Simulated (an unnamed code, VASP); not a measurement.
**MgSe in VASP and in the unnamed code**

Contents of INCAR:

```
ALGO     = Normal         # electronic algorithm
EDIFF    = 1E-6           # SCF threshold, eV
EDIFFG   = -0.005         # ionic threshold
ENCUT    = 600            # plane-wave cutoff, eV
GGA      = PE             # functional
IBRION   = 2              # ionic algorithm
ISIF     = 3              # what is computed and relaxed
ISMEAR   = 0              # smearing method
LASPH    = True           # aspherical terms in the spheres
LCHARG   = False          # write CHGCAR
LREAL    = False          # projectors in reciprocal space
LWAVE    = False          # write WAVECAR
NELM     = 100            # most SCF steps
NSW      = 100            # ionic steps
PREC     = Accurate       # precision mode
SIGMA    = 0.02           # smearing width, eV
```

The input KPOINTS:

```
k-points
0
Gamma
  8 8 8
```

Contents of POSCAR:

```
MgSe
1.0
    0.0000000000      2.9689276942      2.9689276942
    2.9689276942      0.0000000000      2.9689276942
    2.9689276942      2.9689276942      0.0000000000
Mg Se
1 1
Direct
    0.0000000000      0.0000000000      0.0000000000
    0.2500000000      0.2500000000      0.2500000000
```

Input for the unnamed code:

```yaml
crystal:
  lattice:
    - [0.0, 2.9689276942, 2.9689276942]
    - [2.9689276942, 0.0, 2.9689276942]
    - [2.9689276942, 2.9689276942, 0.0]
  atoms:
    - { symbol: Mg, position: [0.0, 0.0, 0.0] }
    - { symbol: Se, position: [0.25, 0.25, 0.25] }
basis:
  ecutwfc: 420
kpoints:
  mp_grid: { grid: [8, 8, 8] }
hamiltonian:
  xc: pbe
scf:
  occupations: { method: gaussian, width: 0.02 }
output:
  forces: true
  stress: true
  eigenvalues: true
relax:
  adjacent_minimum: "off"
  f_tol: 0.005
  max_steps: 80
  cell: { stress_tol: 0.05 }
```

The cell comes from a database or a generator and needn't be the stable form of this composition.

Alike in both runs: task relaxation of cell and atoms; functional PBE; k mesh 8 × 8 × 8; occupations gaussian, width 0.02 eV; no spin polarisation.

|  | VASP | unnamed code |
| --- | --- | --- |
| version | VASP 6.6.1 | unnamed code |
| potentials or method | VASP PAW PBE potentials, release 64 (Mg, Se) | scalar-relativistic, plane waves, PAW |
| plane-wave cutoff (eV) | 600 | 420 |
| valence electrons in the cell | 8 | 26 |

|  | VASP | unnamed code | unnamed code less VASP |
| --- | --- | --- | --- |
| gap on the k mesh at the Fermi level, each at its own relaxed structure (eV) | 2.54 | 2.54 | +0.002 |
| relaxed volume (Å³/atom) | 26.90 | 26.93 | +0.035 |
| relaxed cell length with the largest relative difference (Å) | 4.237 | 4.239 | +0.0018 |
| energy change over the relaxation (meV/atom) | -3 | -3 | -0.3 |

The two sets of potentials don't hold the same shells in valence.

Run times:

|  | VASP | unnamed code |
| --- | --- | --- |
| wall time | not given | 19 s |
| run on | 1 core | 1 thread |
| processor | Intel Xeon 6975P-C (Granite Rapids) | Arm Neoverse N1 |
| launch command | `mpirun -np 1 vasp_std > vasp.out` | `dft run input.yaml --threads 1 --pin off --max-ram 1228MiB --backend cpu --events-out ev --progress --plain --runs-dir out` |

Each time is that of a single run on a host shared with other jobs, which can slow it. The unnamed code's time covers its whole relaxation, of 4 steps. The unnamed code was a development build. These times show the scale of the cost.
